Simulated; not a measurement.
# Strain response of CoH

Level of theory: DFT PBE, scalar-relativistic, plane waves, PAW. Settings: 420 eV cutoff, 16×16×12 k-mesh, Gaussian smearing of 0.10 eV, collinear spin.

The relaxed crystal:

```
Co H
1.0
     1.85085    1.85085    0.00000
    -1.85085    1.85085    0.00000
     0.00000    0.00000    3.70170
Co H
2 2
Direct
  0.00000 0.00000 0.00000
  0.50000 0.50000 0.50000
  0.50000 0.50000 0.00000
  0.00000 0.00000 0.50000
```

Deformation: uniaxial strain along a, with the lengths of b and c and the atoms relaxed and the angles held, all within the symmetry that the strain leaves. Energies are extrapolated to zero smearing. Stress is positive in compression, on the Cartesian axes of the cell above. On this cell's mesh the reference holds a stress of up to 0.14 GPa.

| strain (%) | ΔE (meV/atom) | a (Å) | b (Å) | c (Å) | σxx (GPa) | σyy (GPa) | σzz (GPa) | σyz (GPa) | σxz (GPa) | σxy (GPa) | moment (μB/cell) |
| --- | --- | --- | --- | --- | --- | --- | --- | --- | --- | --- | --- |
| -4.5 | ? | 2.500 | ? | ? | ? | ? | ? | ? | ? | ? | ? |
| -3.0 | 5.8 | 2.539 | 2.637 | 3.735 | 5.01 | 5.01 | 0.01 | 0.00 | 0.00 | 5.04 | 2.35 |
| -1.5 | 1.4 | 2.578 | 2.627 | 3.719 | 2.36 | 2.36 | 0.00 | 0.00 | 0.00 | 2.38 | 2.38 |
| +0.0 | 0.0 | 2.618 | 2.618 | 3.702 | 0.08 | 0.08 | 0.14 | 0.00 | 0.00 | 0.00 | 2.39 |
| +1.5 | 1.2 | 2.657 | 2.609 | 3.686 | -2.05 | -2.05 | 0.02 | 0.00 | 0.00 | -2.07 | 2.41 |
| +3.0 | ? | 2.696 | ? | ? | ? | ? | ? | ? | ? | ? | ? |

Task: Fill in the row at -4.5 %.

Result: ΔE 13.7 meV/atom; b 2.649 Å; c 3.751 Å; σxx 7.95 GPa; σyy 7.95 GPa; σzz 0.03 GPa; σyz 0.00 GPa; σxz 0.00 GPa; σxy 7.98 GPa; moment 2.33 μB/cell.

Task: Fill in the row at +3.0 %.

Result: ΔE 4.8 meV/atom; b 2.601 Å; c 3.668 Å; σxx -3.84 GPa; σyy -3.84 GPa; σzz 0.02 GPa; σyz 0.00 GPa; σxz 0.00 GPa; σxy -3.87 GPa; moment 2.43 μB/cell.

Wall-clock times with 4 atoms in the input, where recorded: PBE single point, 41 s; PBE cell relaxation (5 runs), 1.7 to 2 min each. They ran on one thread (processor not recorded). The times give a sense of scale, and aren't a controlled comparison. The program was a development build.
